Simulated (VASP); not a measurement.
Set up this calculation in VASP 6.6.1, as the native input.

* Task: single point
* Functional: HSE(alpha, omega)
* Potentials or basis: VASP PAW PBE potentials, release 64 (Ti_sv, Si)
* Cutoff: 520 eV
* k mesh: 4 × 5 × 5
* Occupations: fermi-dirac, width 0.05 eV
* Spin: no spin polarisation
* Screening parameter: 0.4
* Grid for exact exchange (PRECFOCK): Fast
* Further INCAR settings: ALGO = Normal; EDIFF = 1e-06

The system is TiSi.

```
Ti Si
1.0
     3.79895    0.00000    0.00000
     0.00000    1.80670    2.13948
     0.00000   -1.80670    2.13948
Ti Si
1 1
Cartesian
  0.0000 0.0000 0.1919
  1.8995 0.0000 2.3819
```

The cell comes from a database or a generator and needn't be the stable form of this composition.

The input as run:

POSCAR

```
TiSi
1.0
    3.7989490000      0.0000000000      0.0000000000
    0.0000000000      1.8066970000      2.1394810000
    0.0000000000     -1.8066970000      2.1394810000
Ti Si
1 1
Direct
    0.0000000000      0.0448360000      0.0448360000
    0.5000000000      0.5566640000      0.5566640000
```

INCAR.step1

```
PREC = Accurate ; ENCUT = 520
EDIFF = 1E-5 ; ISMEAR = -1
SIGMA = 0.05 ; LREAL = F
LASPH = T ; NELM = 100
ALGO = Normal ; ISIF = 2
LWAVE = T ; GGA = PE
```

INCAR.step2

```
PREC = Accurate ; ENCUT = 520
EDIFF = 1E-6 ; ISMEAR = -1
SIGMA = 0.05 ; LREAL = F
LASPH = T ; NELM = 100
ALGO = Normal ; ISIF = 2
LWAVE = F ; LCHARG = F
GGA = PE ; LHFCALC = T
HFSCREEN = 0.4 ; AEXX = 0.25
PRECFOCK = Fast ; ISTART = 1
```

KPOINTS

```
regular mesh
0
Gamma
  4 5 5
```

Potentials or basis: VASP PAW PBE potentials, release 64 (Ti_sv, Si).

Command:

```console
$ cat potpaw_PBE.64/Ti_sv/POTCAR potpaw_PBE.64/Si/POTCAR > POTCAR
$ cp INCAR.step1 INCAR
$ mpirun -np 1 vasp_std > vasp.out
$ cp INCAR.step2 INCAR
$ mpirun -np 1 vasp_std > vasp.out
```

It gave:

| Item | Value |
| --- | --- |
| Pressure | -1.4 GPa |
| Largest force | 0.029 eV/Å |
| Band gap on the k mesh | none (metal or under the smearing width) |

Caveat: the k mesh is coarse (spacing up to 0.46 Å⁻¹), so the values aren't converged, least of all with exact exchange; the PAW data sets were made with another functional, which shifts forces and pressure a little.

Wall time 6.3 min on 1 thread of Intel(R) Xeon(R) Platinum 8375C CPU @ 2.90GHz (Ice Lake) (shared host), peak memory 0.24 GiB.
